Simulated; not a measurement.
## La3AlN: convergence with k mesh

La3AlN:

```
La Al N
1.0
     5.09752    0.00000    0.00000
     0.00000    5.09752    0.00000
     0.00000    0.00000    5.09752
La Al N
3 1 1
Direct
  0.50000 0.00000 0.50000
  0.00000 0.50000 0.50000
  0.50000 0.50000 0.00000
  0.00000 0.00000 0.00000
  0.50000 0.50000 0.50000
```

The cell comes from a database or a generator and needn't be the stable form of this composition.

| Item | Value |
| --- | --- |
| Program | unnamed code |
| Task | convergence study |
| Functional | PBEsol |
| Potentials or basis | built-in PAW |
| Cutoff | 420 eV (not typed: the program's choice for these potentials) |
| k mesh | 2 × 2 × 2 |
| Occupations | cold, width 0.1 eV |
| Spin | no spin polarisation |

These are the settings of the first run; the series varies k mesh, with any setting tied to it.

Hardware: 2 threads of Arm Neoverse V1 (shared host).

Q: The values tried are 2 × 2 × 2, 3 × 3 × 3, 4 × 4 × 4, 5 × 5 × 5, 6 × 6 × 6, 7 × 7 × 7, 9 × 9 × 9, loosest first. From which on does the pressure stay within 0.1 GPa of the tightest run that finished?

A: From 6 × 6 × 6 on.

| k mesh | energy less the tightest run, at zero smearing (meV/atom) | pressure (GPa) | SCF cycles | CPU time (s) | peak memory (GiB) |
| --- | --- | --- | --- | --- | --- |
| 2 × 2 × 2 | 31.40 | -3.08 | 7 | 1.6 | 0.36 |
| 3 × 3 × 3 | 2.21 | -2.46 | 7 | 1.8 | 0.36 |
| 4 × 4 × 4 | -0.28 | -2.77 | 7 | 3 | 0.39 |
| 5 × 5 × 5 | 1.99 | -2.63 | 7 | 3 | 0.39 |
| 6 × 6 × 6 | 2.44 | -2.75 | 7 | 5.2 | 0.41 |
| 7 × 7 × 7 | -1.21 | -2.83 | 7 | 5.4 | 0.41 |
| 9 × 9 × 9 | 0.00 | -2.74 | 7 | 8.8 | 0.44 |

Not settled before the last step: the energy (to 1 meV/atom). Meshes of other sizes hit other points, so gaps and Fermi surfaces needn't settle smoothly. The tightest run that finished is the yardstick and may itself not be fully converged.

Caveat, for the tightest run too: the PAW data sets come from PBE, with cores solved anew for the run's functional, which leaves a small shift of forces and pressure. Spin-orbit coupling is left out, which matters for the levels of La.
